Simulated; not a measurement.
Runs of the program on MnAu4. It takes space group I4/m (No. 87, tetragonal). The conventional cell has a = 6.531 Å, b = 6.531 Å, c = 4.002 Å, α = 90.00°, β = 90.00°, γ = 90.00°. Au (site symmetry m) has 9 Au at 2.85 to 2.98 Å and 3 Mn at 2.86 to 2.93 Å as nearest neighbours. Around Mn (site symmetry 4/m) lie 12 Au at 2.86 to 2.93 Å. The cell is a database's computed one.

```tsv
task	level	cell	smearing	points for each segment of the path	gap on the mesh (eV)	pressure (GPa)	moment (μB)	relaxed volume (Å³/atom)	largest force (eV/Å)
band structure	PBE	as given	fermi-dirac 0.05 eV	14	none	(b)	(c)	-	0.03
relaxation of cell and atoms	RPBE+D3(BJ)	relaxed	fermi-dirac 0.05 eV	-	-	0.0	3.88	(a)	-
single point	PBE	as given	gaussian 0.011 eV	-	none	2.0	4.18	-	0.03
relaxation of cell and atoms	RPBE+D4	relaxed	fermi-dirac 0.05 eV	-	-	0.0	4.14	16.65	-
relaxation of cell and atoms	PBEsol+D4	relaxed	fermi-dirac 0.05 eV	-	-	0.0	4.02	16.08	-
```

Alike in all rows: potentials or basis built-in PAW; spin collinear, ferromagnetic start; k mesh 8 × 8 × 8; cutoff (eV) 420.

Question: Fill in the values left out.

Answer: (a) 14.54; (b) 1.9; (c) 4.15.

Caveats: the plane-wave basis is chosen anew once the cell has moved, so the energies of steps on either side of that aren't comparable (some runs); the PAW data sets come from PBE, with cores solved anew for the run's functional, which leaves a small shift of forces and pressure (some runs); spin-orbit coupling is left out, which moves the levels of the heavy elements (some runs).

A k mesh can miss the band edges, and the runs leave out spin-orbit coupling on Au.

A gap of «none» marks a metal or a gap under the smearing width.

Wall times with 5 atoms in the input: PBE single point, 7.8 s; PBE band structure, 12 s; RPBE+D3(BJ) cell relaxation, 75 s; PBEsol+D4 cell relaxation, 81 s; RPBE+D4 cell relaxation, 89 s. They ran on 2 threads of AMD EPYC 9R45 (Zen 5) or Intel Xeon Platinum 8488C (Sapphire Rapids). Launch command: `dft run input.yaml --threads 2 --pin off --max-ram 5632MiB --backend cpu --events-out ev --progress --plain --runs-dir out`. This isn't a like-for-like benchmark. The hosts were shared, so the times are rough. The program was a development build.
